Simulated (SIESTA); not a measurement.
LaN:

```
CELL_PARAMETERS angstrom
4.45848 0.00000 0.00000
0.00000 4.45848 0.00000
0.00000 0.00000 3.75611
ATOMIC_POSITIONS crystal
La 0.00000 0.50000 0.73851
La 0.50000 0.00000 0.26149
N 0.00000 0.00000 0.00000
N 0.50000 0.50000 0.00000
```

The cell comes from a database or a generator and needn't be the stable form of this composition.

* Program: SIESTA 5.4.2
* Task: single point
* Functional: PBE
* Potentials or basis: PseudoDojo 0.4 standard (PBE files)
* Basis: DZP (energy shift 0.003 Ry; two zetas on semicore shells)
* Grid cutoff: 800 Ry
* Energy shift: 0.003 Ry
* k mesh: 6 × 6 × 7
* Occupations: fermi-dirac, width 0.05 eV
* Spin: no spin polarisation

On this cell: pressure 7.8 GPa; largest force 0.714 eV/Å; band gap on the k mesh 1.14 eV, indirect (least direct gap 1.36 eV).

The same run follows on a disturbed copy (atoms moved at random, drawn with an rms of 0.05 Å):

```
La N
1.0
     4.45848    0.00000    0.00000
     0.00000    4.45848    0.00000
     0.00000    0.00000    3.75611
La N
2 2
Direct
  0.99752 0.51356 0.73034
  0.49112 0.00107 0.26197
  0.00232 0.00734 0.00886
  0.49453 0.48847 0.01538
```

**Question.** What does the disturbed cell give?

**Answer.** The energy moves by +12.5 meV/atom; pressure 7.2 GPa; largest force 1.002 eV/Å; band gap on the k mesh 1.18 eV, indirect (least direct gap 1.37 eV).

Forces on the atoms (eV/Å):
```
La  -0.145 -0.506 -0.169
La   0.386  0.014  0.924
N   -0.380 -0.243 -0.326
N    0.137  0.734 -0.429
```

Stress tensor (GPa, compression positive):
```
8.19 0.15 0.85
0.15 9.46 0.04
0.85 0.04 3.93
```

Caveats: spin-orbit coupling is left out, which moves the levels of the heavy elements; an odd mesh through Γ misses points on the zone boundary, where band edges often lie; the basis of atomic orbitals isn't converged, which shifts pressures, moduli and gaps.

Of two timed runs behind this (PBE single point; inputs of 4 atoms), the shorter needed 2.6 min of wall time and the longer 2.7 min, on one thread of Arm Neoverse V1. Launch command: `siesta LaN.fdf > LaN.out 2>&1`. The hosts were shared with other jobs, which can slow a run.
